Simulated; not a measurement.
Set up this calculation, as the native input.

```
Task                                : band structure
Functional                          : revPBE
Potentials or basis                 : built-in PAW
Cutoff                              : 420 eV (not typed: the program's choice for these potentials)
k mesh                              : 7 × 7 × 7
Occupations                         : fermi-dirac, width 0.05 eV
Spin                                : no spin polarisation
Path                                : [["G", "X", "S", "R", "A", "Z", "G", "Y", "X1", "A1", "T", "Y"], ["Z", "T"]]
Points for each segment of the path : 14
```

The system is SnS.

```xyz
4
Lattice="2.0740 -5.7400 0.0000 2.0740 5.7400 0.0000 0.0000 0.0000 4.1770" Properties=species:S:1:pos:R:3 pbc="T T T"
Sn    2.0740    4.3624    3.1327
Sn    2.0740   -4.3624    1.0442
S     2.0740    1.7335    3.1327
S     2.0740   -1.7335    1.0442
```

Measurements of this composition are mostly on another form, of space group No. 62.

These files were run (other wordings do the same):

input.yaml

```yaml
crystal:
  lattice:
    - [2.074, -5.74, 0.0]
    - [2.074, 5.74, 0.0]
    - [0.0, 0.0, 4.177]
  atoms:
    - { symbol: Sn, position: [0.12, 0.88, 0.75] }
    - { symbol: Sn, position: [0.88, 0.12, 0.25] }
    - { symbol: S, position: [0.349, 0.651, 0.75] }
    - { symbol: S, position: [0.651, 0.349, 0.25] }
hamiltonian:
  xc: revpbe
  pseudopotentials: { kind: paw }
kpoints:
  mp_grid: { grid: [7, 7, 7] }
  band_path:
    path:
      - [[0.0, 0.0, 0.0], [0.2826387658, 0.2826387658, 0.0], [0.0, 0.5, 0.0], [0.0, 0.5, 0.5], [0.2826387658, 0.2826387658, 0.5], [0.0, 0.0, 0.5], [0.0, 0.0, 0.0], [-0.5, 0.5, 0.0], [-0.2826387658, 0.7173612342, 0.0], [-0.2826387658, 0.7173612342, 0.5], [-0.5, 0.5, 0.5], [-0.5, 0.5, 0.0]]
      - [[0.0, 0.0, 0.5], [-0.5, 0.5, 0.5]]
    npoints: 14
scf:
  occupations: { method: fermi_dirac, width: 0.05 }
  n_extra_bands: 10
output:
  forces: true
  stress: true
  eigenvalues: true
  fatbands: false
  write_density: true
  write_potential: true
  elf: true
  volumetric_format: npy
```

Potentials or basis: built-in PAW.

Launch:

```bash
$ dft run input.yaml --threads 2 --pin off --max-ram 5120MiB --backend cpu --events-out ev --progress --plain --runs-dir out
```

Results of the run:

* Pressure: -0.1 GPa
* Largest force: 0.406 eV/Å
* Band gap on the k mesh: 0.88 eV, indirect (least direct gap 1.00 eV)
* Band gap along the path: 0.67 eV, indirect (least direct gap 0.68 eV)

Caveat: the k mesh misses the band edges, so the gap on the mesh is wider than the one along the path; spin-orbit coupling is left out, which moves the levels of the heavy elements; the cell was measured hot, at 905 K; the PAW data sets come from PBE, with cores solved anew for the run's functional, which leaves a small shift of forces and pressure.

Wall time 12 s on 2 threads of Arm Neoverse V1, with other jobs on the host, peak memory 0.55 GiB.
